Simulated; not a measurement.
# What is wrong with this input? (AlCu)

Intended: AlCu, PBE, plane waves and PAW. The input:

```yaml
crystal:
  lattice:
    - [6.0326693261, -2.0525, 0.0]
    - [6.0326693261, 2.0525, 0.0]
    - [-3.9605040429, 0.0, 5.6660371475]
  atoms:
    - { symbol: Al, position: [0.5, 0.5, 0.5] }
    - { symbol: Al, position: [0.155, 0.155, 0.853] }
    - { symbol: Al, position: [0.845, 0.845, 0.147] }
    - { symbol: Al, position: [0.382, 0.382, 0.777] }
    - { symbol: Al, position: [0.618, 0.618, 0.223] }
    - { symbol: Cu, position: [0.0, 0.0, 0.0] }
    - { symbol: Cu, position: [0.256, 0.256, 0.272] }
    - { symbol: Cu, position: [0.744, 0.744, 0.728] }
    - { symbol: Cu, position: [0.109, 0.109, 0.446] }
    - { symbol: Cu, position: [0.891, 0.891, 0.554] }
basis:
  ecutwfc: 420
kpoints:
  mp_grid: { grid: [10, 10, 10] }
hamiltonian:
  xc: pbe
scf:
  occupations: { method: gaussian, width: 0.1 }
  max_iter: 3
output:
  forces: true
  stress: true
  eigenvalues: true
```

Command:

```bash
dft run input.yaml --threads 2 --pin off --max-ram 5120MiB --backend cpu --events-out ev --progress --plain --runs-dir out
```

From the log (HF is the Harris–Foulkes energy, dr2 the density residual in eV):

```text
Pseudopotential: Al, paw, valence charge 3, recommended cutoff 420 eV (normal)
Pseudopotential: Cu, paw, valence charge 19, recommended cutoff 420 eV (normal)
Crystal: 10 atoms, lattice volume = 140.314 Å³
Basis set: ecut = 420 eV, 2765 PW (Γ), exchange–correlation on 90×90×96 points (8 copies of the dense FFT grid, shifted against one another)
Bands: 66, of which v1, the nominal top of the filled ones, is band 55 counted from 1 (54 counted from 0)
Symmetry: 4 space group operations
Space group: C2/m (ITA 12), of the structure as read, at distance tolerance 5.2e-5 Å
k-points: 282 of 1000
Initial density: superposition of atomic densities, corrected by the library's trained network
SCF iter   1: HF=-35815.527187 eV  Δρ=2.51e-3  dr2=6.93e-3
SCF iter   2: HF=-35815.526835 eV  Δρ=1.09e-3  dr2=2.01e-3
SCF iter   3: HF=-35815.526784 eV  Δρ=7.35e-4  dr2=9.44e-4
Error: did not converge after 3 iterations: dr2 = 9.44e-4 (threshold 1.00e-7), under the density mixer `msr1`, which `scf.mixing.algorithm: auto` chose by the deck's other keys (type `scf.mixing.algorithm: msr1` to keep it); raise `scf.max_iter`, which need not help a stalled SCF …
```

**Question.** What is the cause?
A. Cartesian positions typed as fractional ones
B. Spin-orbit coupling without non-collinear spin
C. A relaxation cut at too few steps
D. Too few SCF iterations allowed
E. A total moment locked at a wrong value

**Answer.** D. The limit came before the density residual met its threshold. The cure is a higher or no limit.

Mended input, as a difference:

```diff
 scf:
-  max_iter: 3
```

The mended run converges, with a largest force of 0.591 eV/Å, no gap.

Time of the mended run: 44 s on 2 threads of Intel(R) Xeon(R) 6975P-C (Granite Rapids), on a shared host, peak memory 1.7 GiB.